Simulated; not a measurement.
## Defect calculation, host InP

Computed with DFT PBE, scalar-relativistic, plane waves, PAW. (420 eV cutoff, 2×2×2 k-mesh, shifted by half a step, Gaussian smearing of 0.01 eV, collinear spin in charge 0, +2 alone)

Host crystal, relaxed:

```xyz
4
Lattice="4.2063 0.0000 0.0000 -2.1031 3.6427 0.0000 0.0000 0.0000 6.9051" Properties=species:S:1:pos:R:3 pbc="T T T"
In    2.1031    1.2142    3.4537
In    0.0000    2.4285    0.0012
P     2.1031    1.2142    6.0408
P     0.0000    2.4285    2.5882
```

Supercell of 36 atoms, rows in host cell vectors: 1 -1 1; 1 2 1; -2 -1 1. Atoms relax at the host's cell from a start displaced at random by 0.06 Å near the defect, so other minima may exist. The cell is small, so energies carry finite-size errors of tenths of an eV. The host's Kohn–Sham gap is 0.50 eV. Atoms are taken from and returned to the elements' standard states. Charged cells are corrected for image charges with the computed static dielectric tensor (mean 14.2) and aligned with the host's potential at far atoms (alignment terms reach 0.76 eV). No band-filling term is added, and the Fermi level counts from the host's valence band top.

Starting moments were lost in some runs.

The defect is an interstitial at (0.000, 0.000, 0.179) of the host cell.

```json
{"charge": "+3", "E_f at the valence band top (eV)": "2.08", "over the neutral state (eV)": "-0.57", "moment (μB)": "0.00", "largest move (Å)": "0.32", "atoms near the site": "1 P at 2.60 Å, 1 P at 2.61 Å, 1 P at 2.63 Å, 1 In at 3.06 Å, 1 In at 3.10 Å, 1 In at 3.12 Å, 1 In at 3.24 Å, 1 In at 3.26 Å, 1 In at 3.27 Å"}
{"charge": "+2", "E_f at the valence band top (eV)": "1.55", "over the neutral state (eV)": "-1.10", "moment (μB)": "0.50", "largest move (Å)": "0.22", "atoms near the site": "3 P at 2.70 Å, 3 In at 3.03 Å"}
{"charge": "+1", "E_f at the valence band top (eV)": "1.41", "over the neutral state (eV)": "-1.23", "moment (μB)": "0.00", "largest move (Å)": "0.22", "atoms near the site": "3 P at 2.79 Å, 3 In at 2.98 Å, 1 P at 3.22 Å, 2 P at 3.23 Å"}
{"charge": "0", "E_f at the valence band top (eV)": "2.64", "over the neutral state (eV)": "0.00", "moment (μB)": "0.00", "largest move (Å)": "0.25", "atoms near the site": "3 P at 2.81 Å, 3 In at 2.98 Å, 3 P at 3.19 Å"}
```

Among the charges computed the stable one is +1 at the valence band top and stays so across the gap. In charge +3, +2, 0 the extra carrier would gain by moving to a band edge of the host, so it isn't bound in the gap. In charge +2, 0 the cell has partly filled bands: a level of the defect may be part filled, the carrier may sit in the host's bands, or levels may cross between the k points, so transitions that involve it are doubtful. Other sites of the defect weren't tried. Fractional moments come from partly filled bands of the small cell.

Which element is it? Judge by the nearest distance in charge 0 and covalent radii.
A. H
B. Ni
C. Zn
D. In
E. Ga

D. The nearest neighbour is P at 2.81 Å, and the summed covalent radii with P are 2.29 Å for Ga, 1.38 Å for H, 2.49 Å for In, 2.31 Å for Ni, 2.29 Å for Zn, so In fits best. Bonds can miss such sums by a tenth of an ångström or more.

This wurtzite form isn't the usual stable structure of the compound.

Timing: 7 of the runs behind this took 5.6 s to 10 min of wall time each (median 2.8 min), on 1 to 4 threads of Arm Neoverse V1 or Intel Xeon Platinum 8175M (Skylake/Cascade Lake), where recorded. For example: PBE single point (36 atoms), 18 s on 4 threads; PBE relaxation (4 runs, 37 atoms), 2.8 to 10 min each on 4 threads. Launch command of the longest: `dft run input.yaml --threads 4 --pin off --max-ram 10240MiB --backend cpu --events-out ev --progress --plain --runs-dir out`. The times give a sense of scale, and aren't a controlled comparison. Some machines were shared, so the times are rough. The program was a development build.
